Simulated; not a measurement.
SiO2 (Imma) from a database of computed structures at its r2SCAN geometry, run in a PAW code at 3 levels of theory. Calculated for a static, non-magnetic cell.

The r2SCAN input:
```yaml
crystal:
  lattice:
    - [-2.6237541655, 4.7534940781, 4.4506710833]
    - [2.6237541655, -4.7534940781, 4.4506710833]
    - [2.6237541655, 4.7534940781, -4.4506710833]
  atoms:
    - { symbol: Si, position: [0.9277412286, 0.8442257089, 0.0835155197] }
    - { symbol: Si, position: [0.7392898108, 0.1557742911, 0.5835155197] }
    - { symbol: Si, position: [0.0722587714, 0.1557742911, 0.9164844803] }
    - { symbol: Si, position: [0.2607101892, 0.8442257089, 0.4164844803] }
    - { symbol: O, position: [0.1281517367, 0.8781517367, 0.25] }
    - { symbol: O, position: [0.8718482633, 0.1218482633, 0.75] }
    - { symbol: O, position: [0.7906809298, 0.5, 0.7906809298] }
    - { symbol: O, position: [0.2093190702, 0.0, 0.7093190702] }
    - { symbol: O, position: [0.2093190702, 0.5, 0.2093190702] }
    - { symbol: O, position: [0.7906809298, 0.0, 0.2906809298] }
    - { symbol: O, position: [0.0, 0.0, 0.0] }
    - { symbol: O, position: [0.5, 0.0, 0.5] }
kpoints:
  mp_grid: { grid: [6, 6, 6] }
  band_path:
    path:
      - [0.0, 0.0, 0.0]
      - [0.5, -0.5, 0.5]
      - [0.3261658646, -0.3261658646, 0.6738341354]
      - [-0.3261658646, 0.3261658646, 0.3261658646]
      - [0.4691619188, 0.4691619188, -0.4691619188]
      - [0.5308380812, -0.4691619188, 0.4691619188]
      - [0.0, 0.5, 0.0]
      - [0.25, 0.25, 0.25]
      - [0.5, 0.0, 0.0]
    npoints: 1
hamiltonian:
  xc: r2scan
scf:
  occupations: { method: fixed }
  n_extra_bands: 7
output:
  forces: true
  stress: true
  eigenvalues: true
```

Main results, then, where recorded, the levels near the gap in eV from the Fermi energy (columns number the bands from 0), one row a point of the path (Γ, X, F₀, Σ₀, Λ₀, G₀, R, W, S):
```
Crystal: 12 atoms, lattice volume = 222.035 Å³
Symmetry: 8 space group operations
Space group: Imma (ITA 74)
```
```
Basis set: ecut = 500 eV, 5649 PW (Γ)
k-points: 46 of 216
SCF converged after 7 iterations
Free energy (F): -7120.136353 eV
Fermi energy:    -0.915532 eV
--- Forces (eV/Å), atoms counted from 1 ---
  atom   1  Si      0.00000      0.00401    -0.00297
  atom   2  Si      0.00000      0.00401      0.00297
  atom   3  Si      0.00000    -0.00401      0.00297
  atom   4  Si      0.00000    -0.00401    -0.00297
  atom   5  O       0.00000      0.00000    -0.00110
  atom   6  O       0.00000      0.00000      0.00110
  atom   7  O       0.00000    -0.00085      0.00000
  atom   8  O       0.00000      0.00085      0.00000
  atom   9  O       0.00000      0.00085      0.00000
  atom  10  O       0.00000    -0.00085      0.00000
  atom  11  O       0.00000      0.00000      0.00000
  atom  12  O       0.00000      0.00000      0.00000
--- Stress (GPa, compression-positive) ---
       -0.008798       0.000000       0.000000
        0.000000       0.011058       0.000000
        0.000000       0.000000       0.017966
  P = ⅓ Tr σ = 0.0067 GPa (0.067 kbar)
```
```tsv
band_29	band_30	band_31	band_32	band_33	band_34
-0.725	-0.443	0.000	6.175	9.116	9.709
-0.251	-0.238	-0.020	8.140	8.326	8.453
-0.575	-0.504	-0.199	8.693	8.811	9.095
-0.575	-0.504	-0.199	8.693	8.811	9.095
-0.256	-0.236	-0.026	8.101	8.336	8.362
-0.256	-0.236	-0.026	8.101	8.336	8.362
-0.834	-0.756	-0.220	8.437	8.513	9.103
-0.860	-0.432	-0.432	8.681	8.681	8.938
-0.548	-0.312	-0.162	7.189	7.641	9.520
```

The r2SCAN gap is direct at Γ: 6.17 eV.

HSE06. Against the first input these blocks differ (the band path and keys that only write files left aside):
```yaml
kpoints:
  mp_grid: { grid: [4, 4, 4] }
hamiltonian:
  xc: hse06
```

```
Basis set: ecut = 420 eV, 4305 PW (Γ)
k-points: 18 of 64
Exchange kernel: α = 0.2500, screened, ω = 0.2079 Å⁻¹, Wigner–Seitz truncation, v(0) = 1046.6109 eV·Å³, q-mesh 4×4×4
hybrid outer 1: dexx = +2.319e-2 eV, tail = 3.81e-5 eV
hybrid outer 2: dexx = +5.065e-7 eV, tail = 8.92e-9 eV, Δε = 1.12e-3 eV, ΔF = 3.90e-3 eV/Å
hybrid SCF converged: 2 outer / 11 inner (+2 warm-up)
Free energy (F): -7097.684155 eV
Fermi energy:    -1.797217 eV
--- Forces (eV/Å), atoms counted from 1 ---
  atom   1  Si      0.00000      0.00607      0.00570
  atom   2  Si      0.00000      0.00607    -0.00570
  atom   3  Si      0.00000    -0.00607    -0.00570
  atom   4  Si      0.00000    -0.00607      0.00570
  atom   5  O       0.00000      0.00000    -0.01080
  atom   6  O       0.00000      0.00000      0.01080
  atom   7  O       0.00000      0.02632      0.00000
  atom   8  O       0.00000    -0.02632      0.00000
  atom   9  O       0.00000    -0.02632      0.00000
  atom  10  O       0.00000      0.02632      0.00000
  atom  11  O       0.00000      0.00000      0.00000
  atom  12  O       0.00000      0.00000      0.00000
--- Stress (GPa, compression-positive) ---
       -0.145064       0.000000       0.000000
        0.000000      -0.254232       0.000000
        0.000000       0.000000      -0.149644
  P = ⅓ Tr σ = -0.1830 GPa (-1.830 kbar)
```
```tsv
band_29	band_30	band_31	band_32	band_33	band_34
-0.746	-0.451	0.000	7.169	10.142	10.735
-0.254	-0.241	-0.020	9.195	9.380	9.480
-0.599	-0.516	-0.201	9.637	9.828	10.147
-0.599	-0.516	-0.201	9.637	9.828	10.147
-0.259	-0.239	-0.027	9.197	9.270	9.390
-0.259	-0.239	-0.027	9.197	9.270	9.390
-0.861	-0.779	-0.223	9.438	9.504	10.083
-0.891	-0.442	-0.442	9.667	9.667	9.952
-0.559	-0.325	-0.166	8.267	8.541	10.570
```

HSE06 gives a direct gap of 7.17 eV at Γ. The mean stress, -0.2 GPa, is small, and the program warns that its thresholds are loose for a hybrid's stress.

Q: In the first input these blocks are replaced (the band path and keys that only write files left aside):
```yaml
kpoints:
  mp_grid: { grid: [4, 4, 4] }
hamiltonian:
  xc: pbe0
```
What comes out?

A:
```
Basis set: ecut = 420 eV, 4305 PW (Γ)
k-points: 18 of 64
Exchange kernel: α = 0.2500, full range, Wigner–Seitz truncation, v(0) = 20082.4963 eV·Å³, q-mesh 4×4×4
hybrid outer 1: dexx = +2.941e-2 eV, tail = 4.82e-5 eV
hybrid outer 2: dexx = +9.163e-7 eV, tail = 1.41e-8 eV, Δε = 1.27e-3 eV, ΔF = 4.36e-3 eV/Å
hybrid SCF converged: 2 outer / 11 inner (+2 warm-up)
Free energy (F): -7099.083727 eV
Fermi energy:    -2.200969 eV
--- Forces (eV/Å), atoms counted from 1 ---
  atom   1  Si      0.00000      0.00406      0.00603
  atom   2  Si      0.00000      0.00406    -0.00603
  atom   3  Si      0.00000    -0.00406    -0.00603
  atom   4  Si      0.00000    -0.00406      0.00603
  atom   5  O       0.00000      0.00000    -0.01621
  atom   6  O       0.00000      0.00000      0.01621
  atom   7  O       0.00000      0.03252      0.00000
  atom   8  O       0.00000    -0.03252      0.00000
  atom   9  O       0.00000    -0.03252      0.00000
  atom  10  O       0.00000      0.03252      0.00000
  atom  11  O       0.00000      0.00000      0.00000
  atom  12  O       0.00000      0.00000      0.00000
--- Stress (GPa, compression-positive) ---
       -0.212068       0.000000       0.000000
        0.000000      -0.316441       0.000000
        0.000000       0.000000      -0.215933
  P = ⅓ Tr σ = -0.2481 GPa (-2.481 kbar)
```
```tsv
band_29	band_30	band_31	band_32	band_33	band_34
-0.749	-0.454	0.000	7.933	10.909	11.510
-0.255	-0.242	-0.020	9.959	10.159	10.252
-0.602	-0.520	-0.202	10.399	10.595	10.929
-0.602	-0.520	-0.202	10.399	10.595	10.929
-0.260	-0.241	-0.027	9.963	10.039	10.169
-0.260	-0.241	-0.027	9.963	10.039	10.169
-0.864	-0.784	-0.225	10.204	10.278	10.849
-0.895	-0.445	-0.445	10.432	10.432	10.732
-0.561	-0.328	-0.167	9.037	9.306	11.351
```
The PBE0 gap is direct at Γ: 7.93 eV. The mean stress, -0.2 GPa, is small, and the program warns that its thresholds are loose for a hybrid's stress.

The hybrids run on coarser meshes, which limits their stresses and small splittings of levels.

Totals of different functionals can't be compared.

Wall times with 12 atoms in the input: r2SCAN single point, 6.2 s; PBE band structure, 14 s; PBE relaxation, 30 s; r2SCAN relaxation, 32 s; HSE06 single point, 73 s; PBE0 single point, 88 s. They ran on one NVIDIA H100 GPU, with 2 threads of AMD EPYC 7R13 (Zen 3). The times give a sense of scale, and aren't a controlled comparison. The hosts were shared with other jobs. The program was a development build.
